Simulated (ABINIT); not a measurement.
**ZnO (zincite) in ABINIT: convergence with pawecutdg**

Input of the first run (pawecutdg 23.7); the others differ in this setting and in those tied to it:

run.abi

```
# Pseudopotentials
pp_dirpath "./"
pseudos "Zn.LDA_PW-JTH.xml, O.LDA_PW-JTH.xml"

# Structure
acell 3*1.0
rprim
     6.1403022146     0.0000000000     0.0000000000
    -3.0701511073     5.3176577047     0.0000000000
     0.0000000000     0.0000000000     9.8373642945
ntypat 2
znucl 30 8
natom 4
typat 1 1 2 2
xcart
     1.6210911338     0.9604547007    -0.0397976453
    -0.0209856557     1.8335549187     2.6765673394
    -0.0213771973     1.9037778713     4.6220240841
     1.6670493461     0.9430361443     2.0034847829 Angstrom
chkprim 0
chksymtnons 0
tolsym 1.0e-6

# Plane-wave basis
ecut 23.0
pawecutdg 23.7

# k points
kptopt 1
ngkpt 6 6 4
nshiftk 1
shiftk 0.0 0.0 0.0

# Exchange and correlation
ixc 7

# Bands and occupations
nband 22
occopt 4
tsmear 0.00367493

# SCF cycle
nstep 100
tolvrs 1.0e-9

# Output
iomode 3
prtwf 0
prtden 0
prteig 0
prtebands 0
enunit 1
prtvol 2
```

Potentials or basis: JTH PAW LDA v2.0.

Run with:

```console
$ abinit run.abi > log 2>&1
```

The cell isn't the ideal one: atoms moved at random, drawn with an rms of 0.05 Å.

Hardware: 1 thread of Arm Neoverse V2, on a shared host.

| pawecutdg | energy less the tightest run (meV/atom) | largest force (eV/Å) | SCF cycles | CPU time (s) | peak memory (GiB) |
| --- | --- | --- | --- | --- | --- |
| 23.7 | 0.47 | 0.923 | 39 | 240 | 0.15 |
| 27.6 | 0.18 | 0.920 | 34 | 210 | 0.15 |
| 34.5 | 0.13 | 0.917 | 34 | 210 | 0.16 |
| 41.4 | 0.04 | 0.919 | 35 | 220 | 0.16 |
| 50.6 | -0.02 | 0.918 | 34 | 220 | 0.16 |
| 62.1 | 0.00 | 0.916 | 34 | 220 | 0.18 |
| 75.9 | 0.00 | 0.916 | 36 | 230 | 0.19 |

Against the tightest run, the energy stays within 1 meV/atom from 23.7 on; the largest force stays within 0.005 eV/Å from 27.6 on. The tightest run that finished is the yardstick and may itself not be fully converged.

Caveat, for the tightest run too: the atomic spheres overlap.
